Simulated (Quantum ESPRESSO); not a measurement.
ZnNi:

```
Zn Ni
1.0
     2.75418    0.00000    0.00000
     0.00000    2.75418    0.00000
     0.00000    0.00000    3.21400
Zn Ni
1 1
Direct
  0.50000 0.50000 0.50000
  0.00000 0.00000 0.00000
```

- Program: Quantum ESPRESSO 7.5
- Task: single point
- Functional: PBE
- Potentials or basis: SSSP 1.3 efficiency PBE
- Cutoff: 748 eV
- Density cutoff: 5987 eV
- k mesh: 10 × 10 × 8
- Occupations: fermi-dirac, width 0.05 eV
- Spin: collinear spin, ferromagnetic start
- Starting moments: [0.0, 1.0] μB

On this cell: pressure -1.6 GPa; largest force under 0.003 eV/Å; net moment 0.00 μB per cell; band gap on the k mesh none (metal or under the smearing width).

The same run follows on a disturbed copy (atoms moved at random, drawn with an rms of 0.05 Å):

```xyz
2
Lattice="2.7542 0.0000 0.0000 0.0000 2.7542 0.0000 0.0000 0.0000 3.2140" Properties=species:S:1:pos:R:3 pbc="T T T"
Zn    1.3372    1.3744    1.5884
Ni    0.0090   -0.0385   -0.0256
```

Problem. What changes?

Solution. The energy (extrapolated to zero smearing) moves by +4.7 meV/atom; pressure -1.3 GPa; largest force 0.312 eV/Å; net moment 0.00 μB per cell; band gap on the k mesh none (metal or under the smearing width).

Forces on the atoms (eV/Å):
```
Zn   0.248 -0.183 -0.048
Ni  -0.248  0.183  0.048
```

Stress tensor (GPa, compression positive):
```
-1.93 -0.16 -0.05
-0.16 -1.87  0.04
-0.05  0.04 -0.22
```

Run times: of two timed runs behind this (PBE single point; inputs of 2 atoms), the shorter took 49 s of wall time and the longer 2.9 min, on 2 MPI ranks of Intel Xeon Platinum 8488C (Sapphire Rapids). Launch command: `OMP_NUM_THREADS=1 mpirun -n 2 pw.x -nk 2 -in pw.in > pw.out`. The hosts were shared, so the times are rough.
